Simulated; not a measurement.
**Convergence of CdTe with the k-point mesh**

These are results of DFT PBE, scalar-relativistic, plane waves, PAW, not measurements.

```
Cd Te
1.0
     4.62467    0.00000    0.00000
    -2.31233    4.00508    0.00000
     0.00000    0.00000   10.49998
Cd Te
3 3
Direct
  0.00000 0.49363 0.66667
  0.50637 0.50637 0.00000
  0.49363 0.00000 0.33333
  0.00000 0.49712 0.16667
  0.50288 0.50288 0.50000
  0.49712 0.00000 0.83333
```

| Item | Value |
| --- | --- |
| plane-wave cutoff | 420 eV |
| occupation rule | Gaussian smearing, 0.1 eV |
| spin treatment | unpolarised |

The atoms are held and the k-point mesh is swept. Energies are extrapolated to zero smearing and count from the reference run, 18×18×8. The cell isn't necessarily relaxed at this level. The meshes are Γ-centred. Spin–orbit coupling is left out. Pressure is positive in compression.

Times are rough; the reference took 3.3 min on 1 thread of Intel(R) Xeon(R) Platinum 8259CL CPU @ 2.50GHz (Skylake/Cascade Lake) (shared host), peak memory 2.1 GiB.

(1) Tried: 1×1×1, 3×3×1, 3×3×2, 6×6×2, 6×6×4, 12×12×4, 12×12×6, 18×18×6, 18×18×8. From which k-point mesh on does the energy per atom stay within 100, 10 and 1 meV of the reference?

## Answers

(1) 3×3×1 for 100 meV, 6×6×2 for 10 meV, 12×12×4 for 1 meV. The reference itself isn't shown to be converged. At 6×6×2, where the energy is within 10 meV, force components already agree to within 0.001 eV/Å, where the largest force is 0.004 eV/Å.

```tsv
mesh	ΔE (meV/atom)	P (GPa)	largest change of a force component (eV/Å)	irreducible points	wall time (s)
1×1×1	2275	16.12	0.048	1	2.1
3×3×1	67.5	0.25	0.005	3	3.1
3×3×2	42.2	0.15	0.002	6	4.9
6×6×2	5.42	-0.15	0.000	14	10
6×6×4	1.13	-0.18	0.000	24	18
12×12×4	0.14	-0.19	0.000	69	78
12×12×6	0.03	-0.19	0.000	100	76
18×18×6	0.02	-0.19	0.000	202	150
18×18×8	0.00	-0.19	0.000	266	200
```

This form isn't the usual stable structure of the compound.